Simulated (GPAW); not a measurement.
Wanted: an ASE script for a GPAW 26.7.0 run.

* Task: equation of state
* Functional: PBE
* Potentials or basis: GPAW PAW data sets (gpaw-data 1.2.1)
* Cutoff: 600 eV
* Basis: pw
* k mesh: 9 × 9 × 5
* Occupations: fermi-dirac, width 0.05 eV
* Spin: no spin polarisation
* Maxiter: 150
* Eos scales: [0.94, 0.96, 0.98, 1.0, 1.02, 1.04, 1.06]

Tl:

```xyz
2
Lattice="3.4560 0.0000 0.0000 -1.7280 2.9930 0.0000 0.0000 0.0000 5.5250" Properties=species:S:1:pos:R:3 pbc="T T T"
Tl    1.7280    0.9977    4.1438
Tl    0.0000    1.9953    1.3813
```

These files were run (other wordings do the same):

run.py

```python
from ase import Atoms
from ase.eos import EquationOfState
from ase.io import Trajectory
from ase.units import GPa
from gpaw import GPAW, PW

atoms = Atoms(['Tl', 'Tl'],
              cell=[[3.456, 0.0, 0.0],
                    [-1.728, 2.9929837955, 0.0],
                    [0.0, 0.0, 5.525]],
              scaled_positions=[[0.6666666667, 0.3333333333, 0.75],
                                [0.3333333333, 0.6666666667, 0.25]],
              pbc=True)

traj = Trajectory('eos.traj', 'w')
volumes, energies = [], []
for x in [0.94, 0.96, 0.98, 1.0, 1.02, 1.04, 1.06]:
    a = atoms.copy()
    a.set_cell(atoms.cell * x**(1 / 3), scale_atoms=True)
    calc = GPAW(mode=PW(600),
                xc='PBE',
                kpts={'size': (9, 9, 5), 'gamma': True},
                occupations={'name': 'fermi-dirac', 'width': 0.05},
                nbands=23,
                convergence={'density': 1e-05, 'energy': 1e-05},
                maxiter=150,
                txt=f'eos-{x:.2f}.txt')
    a.calc = calc
    energies.append(a.get_potential_energy(force_consistent=True))
    volumes.append(a.get_volume())
    p = -a.get_stress()[:3].mean() / GPa
    calc.write(f'eos-{x:.2f}.gpw')
    traj.write(a)
    print(f'{x:.2f} {volumes[-1]:10.4f} A^3 {energies[-1]:14.6f} eV {p:9.3f} GPa', flush=True)

v0, e0, B = EquationOfState(volumes, energies, eos='birchmurnaghan').fit()
print(f'V0 = {v0:.4f} A^3, E0 = {e0:.6f} eV, B0 = {B / GPa:.2f} GPa')
```

Potentials or basis: GPAW PAW data sets (gpaw-data 1.2.1), pw.

Launch:

```sh
$ OMP_NUM_THREADS=1 python run.py
```

It gave:

```json
{"Equilibrium volume": "31.27 Å³/atom (rough: see the caveat)", "Bulk modulus at fixed shape and positions": "27 GPa (rough)"}
```

Caveat: the minimum lies near or beyond the end of the volumes run; the cell was scaled at fixed shape and fractional positions, which overstates the stiffness of a crystal with free parameters, most of all of layers and chains.

Run time: 89 s on 1 thread of Intel(R) Xeon(R) 6975P-C (Granite Rapids), with other jobs on the host, peak memory 0.34 GiB.
